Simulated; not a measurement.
# LaHg: stress in a strained cell

Aim: deform LaHg (x and y strained by -1.5 %, z held) and compute stress, forces and field gradients with LAPW, PAW and all-electron datasets made for the crystal.

Program: an electronic-structure code. Level of theory: DFT PBE, scalar-relativistic. These are calculated values, not measurements.

## Step 1: The system as given

It takes space group Pm-3m (No. 221, cubic). The conventional cell has a = 3.837 Å, b = 3.837 Å, c = 3.837 Å, α = 90.00°, β = 90.00°, γ = 90.00°. La (site symmetry m-3m) is surrounded by 8 Hg at 3.32 Å. Around Hg (site symmetry m-3m) lie 8 La at 3.32 Å.

Coordinates:

```cif
data_structure
_symmetry_space_group_name_H-M 'P 1'
_symmetry_Int_Tables_number 1
_cell_length_a 3.8370
_cell_length_b 3.8370
_cell_length_c 3.8370
_cell_angle_alpha 90.000
_cell_angle_beta 90.000
_cell_angle_gamma 90.000
_cell_volume 56.49
loop_
_atom_site_label
_atom_site_type_symbol
_atom_site_fract_x
_atom_site_fract_y
_atom_site_fract_z
_atom_site_occupancy
La1 La 0.50000 0.50000 0.50000 1
Hg1 Hg 0.00000 0.00000 0.00000 1
```

Atoms are numbered in the order of the input: La1, Hg2.

## Step 2: After the deformation

Space group Pm-3m before, P4/mmm after.

## Step 3: All-electron LAPW

The input, input.yaml:

```yaml
crystal:
  lattice:
    - [3.779445, 0.0, 0.0]
    - [0.0, 3.779445, 0.0]
    - [0.0, 0.0, 3.837]
  atoms:
    - { symbol: La, position: [0.5, 0.5, 0.5] }
    - { symbol: Hg, position: [0.0, 0.0, 0.0] }
kpoints:
  mp_grid: { grid: [11, 11, 11] }
scf:
  occupations: { method: fermi_dirac, width: 0.08 }
hamiltonian:
  xc: pbe
  pseudopotentials: { kind: all_electron, lapw: { basis_error: 0.001 } }
output:
  forces: true
  stress: true
  eigenvalues: true
```

Launch:

```bash
$ dft run input.yaml --threads 1 --pin off --max-ram 2048MiB --backend cpu --events-out ev --progress --plain --runs-dir out
```

Standard output, cut to the lines that bear on the results:

```text
LAPW: plane waves up to 6.609 Å⁻¹, error target 1.0e-3 eV per atom; small_component_spin mean_spin; La in spheres of 1.581 Å, 29 of its electrons in bands, Dirac shells []; Hg in spheres of 1.709 Å, 34 of its electrons in bands, Dirac shells []
[...]
Pseudopotentials: kind: all_electron
Pseudopotential: La, LAPW, valence charge 29, Koelling and Harmon's equation, gaussian nucleus
Pseudopotential: Hg, LAPW, valence charge 34, Koelling and Harmon's equation, gaussian nucleus
Functional definition: PBE
[...]
Crystal: 2 atoms, lattice volume = 54.808 Å³
Basis set: ecut = 166.42982352981807 eV, 253 PW (Γ), exchange–correlation at level 2
Bands: 38, of which v1, the nominal top of the filled ones, is band 32 counted from 1 (31 counted from 0)
Symmetry: 16 space group operations
Space group: P4/mmm (ITA 123), of the structure as read, at distance tolerance 3.8e-5 Å
k-points: 126 of 1331
[...]
SCF iter   1: F=—  HF=-764939.558420 eV  |F-HF|=—  |Δ(HF+E_count)|=         —  Δρ=1.55e-2  dr2=3.07e-1  ethr=4.86e-4  ⟨swp⟩=2.1  Hψ=29664  notcnv=0
[...]
SCF iter  10: F=-764939.006663 eV  HF=-764939.006663 eV  |F-HF|=9.48e-8  |Δ(HF+E_count)|=   3.46e-7  Δρ=7.64e-6  dr2=9.07e-8  ethr=1.59e-10  ⟨swp⟩=3.0  Hψ=16119  notcnv=0
[...]
SCF converged after 10 iterations
Free energy (F): -764939.006663 eV
[...]
E sigma→0 (E₀):  -764938.978979 eV
Entropy (-TS):   -0.055368 eV (-27.684 meV/atom)
Fermi energy:    17.863932 eV
[...]
--- Forces (eV/Å), atoms counted from 1 ---
  atom   1  La     0.00000000     0.00000000     0.00000000
  atom   2  Hg    -0.00000000     0.00000000     0.00000000
[...]
--- Stress (GPa, compression-positive) ---
        5.687800       0.000000       0.000000
        0.000000       5.687800       0.000000
        0.000000       0.000000       5.459783
  P = ⅓ Tr σ = 5.6118 GPa (56.118 kbar)
--- Band table (eV; the first three rows and the last of 126) ---
[...]
```

It took 48 s on 1 thread of Arm Neoverse V1, shared host; peak memory 0.53 GiB.

Read from it: pressure 5.61 GPa; no gap.

## Step 4: PAW with frozen cores

input.yaml: that of step 3 with these lines changed.

```diff
@@ -14,3 +14,3 @@
   xc: pbe
-  pseudopotentials: { kind: all_electron, lapw: { basis_error: 0.001 } }
+  pseudopotentials: { kind: paw }
 output:
@@ -19 +19,6 @@
   eigenvalues: true
+  efg: { contact_densities: true }
+  write_density: true
+  write_potential: true
+  elf: true
+  volumetric_format: npy
```

Launch:

```bash
$ dft run input.yaml --threads 1 --pin off --max-ram 2048MiB --backend cpu --events-out ev --progress --plain --runs-dir out
```

Standard output, cut to the lines that bear on the results:

```text
La, Hg: output.efg is read without spin–orbit coupling, which moves field gradients at and beside such atoms by some per cent and up to a factor of two; PAW files take it under magnetization.noncollinear and magnetization.spin_orbit
[...]
Pseudopotentials: kind: paw
Pseudopotential: La, paw, valence charge 11, recommended cutoff 420 eV (normal)
Pseudopotential: Hg, paw, valence charge 20, recommended cutoff 420 eV (normal)
[... 1 set-up line as earlier in the session ...]
[...]
Crystal: 2 atoms, lattice volume = 54.808 Å³
Basis set: ecut = 420 eV, 1037 PW (Γ), exchange–correlation on 54×54×54 points (8 copies of the dense FFT grid, shifted against one another)
Bands: 20, of which v1, the nominal top of the filled ones, is band 16 counted from 1 (15 counted from 0)
[... 2 set-up lines as earlier in the session ...]
k-points: 126 of 1331
[...]
  atom   2  Hg     0.00000000     0.00000000     0.00000000
[...]
--- Stress (GPa, compression-positive) ---
        5.668997       0.000000       0.000000
        0.000000       5.668997       0.000000
        0.000000       0.000000       5.442078
  P = ⅓ Tr σ = 5.5934 GPa (55.934 kbar)
--- PAW observables at the nuclei: V_zz in 10²¹ V/m², potentials from the cell's mean, atoms counted from 1 ---
  atom   1  La V_zz =    -0.891370   η = 0.0000   by run symmetry: allowed
            electrostatic potential = -9879.762912 V   contact ρ = 2247096.870976 e/Å³
  atom   2  Hg V_zz =    -0.094013   η = 0.0000   by run symmetry: allowed
            electrostatic potential = -16795.060715 V   contact ρ = 14129649.526957 e/Å³
--- Band table (eV; the first three rows and the last of 126) ---
  k-point 0: bands = ["-101.0060", "-49.4239", "-49.4214", "-49.4214", "-18.5279", "-1.9816", "-1.9351", "-1.9351", "6.6910", "6.6960", "7.1714", "7.1714", "7.1933", "7.2900", "14.3961", "14.4332", "15.9731", "16.0174", "16.0174", "16.0950"]
[...]
```

It took 14 s on 1 thread of Arm Neoverse V1, shared host; peak memory 0.48 GiB.

Result: pressure 5.59 GPa; no gap; Vzz La1 -0.89 (η = 0.00), Hg2 -0.09 (η = 0.00) (10²¹ V/m²).

Density in a lattice plane of the grid's cell (edges 3.78 and 3.84 Å, at 0.000 of the third edge), which holds Hg.

Ten even steps from ' ' (0.08 e/Å³) to '@' (17.52 e/Å³):
```
%%%%**==::..                          ..::==**%%
**++==--..                              ..--==++
----::..                                  ..::--
......                                      ....
                                                
                                                
                                                
                                                
                                                
                                                
                                                
                                                
                                                
                                                
                                                
......                                      ....
----::..                                  ..::--
**++==--..                              ..--==++
%%%%**==::..                          ..::==**%%
@@@@##++--..                          ..--++##@@
```
Columns run along the first of these edges and rows up along the second, over one cell in 24 and 20 even steps from the bottom left corner. Atoms in the plane (fractional): Hg at (0.00, 0.00).

ELF in the same plane.

Values, 12 rows by 12 columns:
```
0.63 0.55 0.47 0.36 0.30 0.29 0.29 0.29 0.30 0.36 0.47 0.55
0.49 0.46 0.40 0.33 0.31 0.29 0.28 0.29 0.31 0.33 0.40 0.46
0.37 0.35 0.32 0.33 0.30 0.25 0.23 0.25 0.30 0.33 0.32 0.35
0.30 0.31 0.32 0.30 0.24 0.18 0.15 0.18 0.24 0.30 0.32 0.31
0.30 0.30 0.29 0.25 0.18 0.12 0.10 0.12 0.18 0.25 0.29 0.30
0.30 0.30 0.28 0.22 0.15 0.10 0.09 0.10 0.15 0.22 0.28 0.30
0.30 0.30 0.29 0.25 0.18 0.12 0.10 0.12 0.18 0.25 0.29 0.30
0.30 0.31 0.32 0.30 0.24 0.18 0.15 0.18 0.24 0.30 0.32 0.31
0.37 0.35 0.32 0.33 0.30 0.25 0.23 0.25 0.30 0.33 0.32 0.35
0.49 0.46 0.40 0.33 0.31 0.29 0.28 0.29 0.31 0.33 0.40 0.46
0.63 0.55 0.47 0.36 0.30 0.29 0.29 0.29 0.30 0.36 0.47 0.55
0.80 0.64 0.50 0.38 0.30 0.29 0.29 0.29 0.30 0.38 0.50 0.64
```
Columns run along the first of these edges and rows up along the second, over one cell in 12 and 12 even steps from the bottom left corner. Atoms in the plane (fractional): Hg at (0.00, 0.00).

Both are smooth fields of the valence electrons: close to the nuclei they are not physical.

## Step 5: All-electron PAW on datasets made for the crystal

input.yaml: that of step 4 with these lines changed.

```diff
@@ -14,3 +14,3 @@
   xc: pbe
-  pseudopotentials: { kind: paw }
+  pseudopotentials: { kind: all_electron, datasets: crystal }
 output:
@@ -20,5 +20 @@
   efg: { contact_densities: true }
-  write_density: true
-  write_potential: true
-  elf: true
-  volumetric_format: npy
```

Launch:

```bash
$ dft run input.yaml --threads 1 --pin off --max-ram 2048MiB --backend cpu --events-out ev --progress --plain --runs-dir out
```

Standard output, cut to the lines that bear on the results:

```text
[...]
band count auto-derived: 24 (N_el = 23.0; filled up to band 12; 16 by the electrons, moments and atoms)
La, Hg: output.efg is read without spin–orbit coupling, which moves field gradients at and beside such atoms by some per cent and up to a factor of two; PAW files take it under magnetization.noncollinear and magnetization.spin_orbit
[...]
[... 1 set-up line as earlier in the session ...]
Pseudopotential: La, paw, valence charge 11, recommended cutoff 260 eV (normal), Koelling and Harmon's equation, gaussian nucleus
Pseudopotential: Hg, paw, valence charge 12, recommended cutoff 260 eV (normal), Koelling and Harmon's equation, gaussian nucleus
[... 1 set-up line as earlier in the session ...]
[...]
Crystal: 2 atoms, lattice volume = 54.808 Å³
Basis set: ecut = 260 eV, 495 PW (Γ), exchange–correlation on 40×40×48 points (8 copies of the dense FFT grid, shifted against one another)
[...]
Fermi energy:    17.864036 eV
[...]
  The terms above E_closure are by the made datasets' own strengths, without shells solved beside the bands.
--- Forces (eV/Å), atoms counted from 1 ---
  atom   1  La     0.00000000     0.00000000     0.00000000
  atom   2  Hg    -0.00000000    -0.00000000     0.00000000
[...]
--- Stress (GPa, compression-positive) ---
        5.688092       0.000000       0.000000
        0.000000       5.688092       0.000000
        0.000000       0.000000       5.460173
  P = ⅓ Tr σ = 5.6121 GPa (56.121 kbar)
--- PAW observables at the nuclei: V_zz in 10²¹ V/m², potentials from the cell's mean, atoms counted from 1 ---
  atom   1  La V_zz =    -0.889632   η = 0.0000   by run symmetry: allowed
            electrostatic potential = -9879.901300 V   contact ρ = 2246669.437202 e/Å³
  atom   2  Hg V_zz =    -0.091355   η = 0.0000   by run symmetry: allowed
            electrostatic potential = -16795.035096 V   contact ρ = 14120927.324057 e/Å³
--- Band table (eV; the first three rows and the last of 126) ---
[... band rows left out ...]
[...]
```

Run time: 27 s. Hardware: 1 thread of Arm Neoverse V1, shared host; peak memory 0.65 GiB.

Result: pressure 5.61 GPa; no gap; Vzz La1 -0.89 (η = 0.00), Hg2 -0.09 (η = 0.00) (10²¹ V/m²).

## Step 6: Stress and forces compared

Stress (GPa, compression positive):

```
          method    xx    yy    zz    yz    xz    xy
            LAPW  5.69  5.69  5.46  0.00  0.00  0.00
             PAW  5.67  5.67  5.44  0.00  0.00  0.00
crystal datasets  5.69  5.69  5.46  0.00  0.00  0.00
```

```
          method  pressure (GPa)  Vzz La1 (10²¹ V/m²)  Vzz Hg2 (10²¹ V/m²)  SCF cycles, by the record's count  time
            LAPW            5.61                    –                    –                                 10  48 s
             PAW            5.59                -0.89                -0.09                                  6  14 s
crystal datasets            5.61                -0.89                -0.09                                  9  27 s
```

## Step 7: Summary of results

| quantity | value |
| --- | --- |
| pressure | LAPW 5.61, PAW 5.59, crystal datasets 5.61 GPa |
| largest shear or deviatoric stress (LAPW) | 0.15 GPa |

What this shows: The largest part of the stress beyond the pressure is 0.15 GPa in size, in the zz component; the atoms are carried along and not relaxed. No run of the undeformed cell stands beside it, so pressure and stress hold what the given cell had before the change, as far as its symmetry allows. PAW: stress within 0.02 GPa of LAPW. Crystal datasets: stress within 0.01 GPa of LAPW. Spin-orbit coupling is left out, though the cell holds Hg; in elements this heavy it can shift bands and gaps by tenths of an eV.
